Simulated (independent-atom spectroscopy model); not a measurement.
PrBi: microprobe k-ratios

Material: PrBi, density 8.67 g/cm³ (from a cell in the Crystallography Open Database). k-ratios are calculated against notional pure-element standards by Monte Carlo with 8000 tracks; absorption is included, secondary fluorescence is not, and H to Be give no line.

Beam 20 keV at normal incidence, take-off angle 40°.

```
 line  mass share (%)  k-ratio  k / mass fraction  escaping fraction  mean depth (nm)
Pr Lα            40.3    0.383               0.95               0.81              290
Bi Mα            59.7    0.520               0.87               0.61              330
```

Run: 0.97 s of CPU time on 1 thread of Intel(R) Xeon(R) Processor @ 2.60GHz (shared host), peak memory 0.87 GiB. The time includes the standards where they had not yet been cached.
